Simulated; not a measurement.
What DFT gives for ScCuS₂

```
CELL_PARAMETERS angstrom
1.87838 3.25344 0.00000
-1.87838 3.25344 0.00000
0.00000 0.00000 6.13631
ATOMIC_POSITIONS crystal
S 0.33330 0.33340 0.77600
S 0.66670 0.66660 0.25420
Cu 0.33330 0.33340 0.41260
Sc 0.00000 0.00000 0.00000
```

Level: PBE, no spin polarisation; 420 eV; 8×8×4 Γ-centred mesh; fermi-dirac occupations (width 0.1 eV); the program, fixed geometry.

Which element gives electrons and which takes them?

Bader charges in e: Sc +1.77, Cu +0.51, S -1.14. In the mean Sc gives up most and S takes most.

Which orbitals make up the band edges?

Within 0.7 eV of the edges, the states project mainly on Cu d (46 %) and S p (45 %) below the gap and on Sc d (80 %) above it.

What does the stress say?

The pressure is -1.6 GPa (compression positive), so with the atoms held at these fractions the cell would first shrink.

Describe some of the short contacts.

S–Cu at 2.23 Å: least valence density 0.57 e/Å³ and ELF 0.34 there. S–Sc at 2.57 Å: least valence density 0.34 e/Å³ and ELF 0.23 there. These are pseudo-fields; inside the PAW spheres they differ from the all-electron ones.

Where is the largest force?

The largest is on Cu3: 0.37 eV/Å, components (0.00, 0.00, -0.37). It makes 180° with the line to a nearest neighbour, S1 at 2.23 Å, pointing away from it.

Is it stable against the elements?

-1.29 eV an atom against the elements' usual phases (free molecules for gases, crystals otherwise, with no correction for O₂ or N₂), so it is bound against them; other compounds may still compete. Relaxing would lower it.

Metal or insulator? Give the gap.

The gap is 0.89 eV, indirect (the least direct gap found is 1.54 eV).

Origin: a database entry at a rescaled volume.

Cost: the run behind this (4 atoms in its input) took 51 s of wall time on one thread (processor not recorded). The program was a development build.
